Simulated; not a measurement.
# TlF: equation of state

One table from this session's results is given with a row withheld; the runs are named, their logs left out.

Computed with an electronic-structure code (DFT LDA, scalar-relativistic, unless a step's input says otherwise).

**The starting structure**

Symmetry: I4/mmm, No. 139, tetragonal system. The conventional cell has a = 3.771 Å, b = 3.771 Å, c = 6.115 Å, α = 90.00°, β = 90.00°, γ = 90.00°. Around Tl (site symmetry 4/mmm) lie 6 F at 2.67 to 3.06 Å. Around F (site symmetry 4/mmm) lie 6 Tl at 2.67 to 3.06 Å.

As a file:

```cif
data_structure
_symmetry_space_group_name_H-M 'P 1'
_symmetry_Int_Tables_number 1
_cell_length_a 4.0569
_cell_length_b 4.0569
_cell_length_c 4.0569
_cell_angle_alpha 124.610
_cell_angle_beta 124.610
_cell_angle_gamma 82.185
_cell_volume 43.48
loop_
_atom_site_label
_atom_site_type_symbol
_atom_site_fract_x
_atom_site_fract_y
_atom_site_fract_z
_atom_site_occupancy
Tl1 Tl 0.00000 0.00000 0.00000 1
F1 F 0.50000 0.50000 0.00000 1
```

Atoms are numbered in the order of the input: Tl1, F2.

The first run:

Contents of input.yaml:

```yaml
crystal:
  lattice:
    - [-1.8600171465, 1.8600171465, 3.0161773669]
    - [1.8600171465, -1.8600171465, 3.0161773669]
    - [1.8600171465, 1.8600171465, -3.0161773669]
  atoms:
    - { symbol: Tl, position: [0.0, 0.0, 0.0] }
    - { symbol: F, position: [0.5, 0.5, 0.0] }
kpoints:
  mp_grid: { grid: [10, 10, 10] }
  band_path:
    path:
      - [0.0, 0.0, 0.0]
      - [0.0, 0.0, 0.5]
      - [0.25, 0.25, 0.25]
      - [0.0, 0.5, 0.0]
      - [0.0, 0.0, 0.0]
      - [0.5, 0.5, -0.5]
      - [0.3450736464, 0.6549263536, -0.3450736464]
      - [-0.3450736464, 0.3450736464, 0.3450736464]
      - [0.0, 0.0, 0.0]
    npoints: 5
scf:
  occupations: { method: fermi_dirac, width: 0.02 }
hamiltonian:
  xc: lda
  pseudopotentials: { kind: all_electron, lapw: { basis_error: 0.00025 } }
output:
  forces: true
  stress: true
  eigenvalues: true
```

Run with:

```
> dft run input.yaml --threads 1 --pin off --max-ram 3072MiB --backend cpu --events-out ev --progress --plain --runs-dir out
```

Among the steps run: Volume × 0.96, LAPW; Volume × 0.96, PAW; Volume × 0.96, crystal datasets; Volume × 0.99, LAPW; Volume × 0.99, PAW; Volume × 0.99, crystal datasets; Volume × 1.02, LAPW; Volume × 1.02, PAW; Volume × 1.02, crystal datasets; Volume × 1.06, LAPW; Volume × 1.06, PAW; Volume × 1.06, crystal datasets.

One of the session's tables, all rows but one given; the rest of the session is left out.

It belongs to the step «The equation of state». 

```
          method  volume (Å³/atom)  pressure (GPa)  gap on the k mesh (eV)
            LAPW            20.870           -0.69                    1.67
            LAPW            21.522           -1.89                    1.78
            LAPW            22.174           -2.87                    1.89
            LAPW            23.044           -3.92                    2.01
             PAW            20.870           -0.69                    1.68
             PAW            21.522           -1.89                    1.79
             PAW            22.174           -2.87                    1.89
             PAW            23.044               ?                       ?
crystal datasets            20.870           -0.69                    1.67
crystal datasets            21.522           -1.89                    1.78
crystal datasets            22.174           -2.87                    1.89
crystal datasets            23.044           -3.92                    2.01
```

**Question.** Estimate the row for PAW, 23.044.

**Answer.** pressure (GPa): -3.91; gap on the k mesh (eV): 2.02. In the column «pressure (GPa)» it lies between crystal datasets, 23.044 (-3.92) and LAPW, 22.174 (-2.87).

Limits of these values: Warnings in the runs' records: gradients without spin orbit, crystal datasets made.

Run times: 12 timed runs behind this (inputs of 2 atoms) took 2.4 to 27 s of wall time each (median 7.8 s), on one thread of Intel Xeon 6975P-C (Granite Rapids). The hosts were shared, and the program was a development build.
